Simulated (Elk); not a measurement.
# InTe: equation of state with PBEsol

InTe:

```
Te In
1.0
     0.00000    3.08000    3.08000
     3.08000    0.00000    3.08000
     3.08000    3.08000    0.00000
Te In
1 1
Direct
  0.50000 0.50000 0.50000
  0.00000 0.00000 0.00000
```

| Item | Value |
| --- | --- |
| Program | Elk 11.2.3 (patched build) |
| Task | equation of state |
| Functional | PBEsol |
| Potentials or basis | APW+lo converged |
| rgkmax | 10 |
| k mesh | 8 × 8 × 8 |
| Occupations | fermi-dirac, width 0.05 eV |
| Spin | no spin polarisation |
| Muffin-tin radii | Te 2.6, In 2.6 bohr |
| gmaxvr | 20 |
| lmaxapw | 10 |
| lmaxo | 8 |
| nrmtscf | 1.5 |
| nxlo | 2 |
| lorbcnd | yes |
| nempty | 8 |
| epspot | 1e-06 |
| epsengy | 1e-05 |
| maxscl | 120 |
| tforce | yes |

```yaml
Equilibrium_volume: 29.31 Å³/atom
Bulk_modulus: 48 GPa
Pressure_derivative_of_the_bulk_modulus: 4.9
```

Energy against volume, from the lowest point:
| volume (Å³/atom) | energy (meV/atom) |
| --- | --- |
| 27.465 | 19.81 |
| 28.049 | 8.85 |
| 28.634 | 2.40 |
| 29.218 | 0.00 |
| 29.802 | 1.09 |
| 30.387 | 5.40 |
| 30.971 | 12.50 |

All runs of the series together: 5.7 min on 2 threads of Arm Neoverse V1 (shared host).

The run has no spin-orbit coupling, so splittings on Te are missing. Zero-point motion and thermal expansion aren't in these numbers.
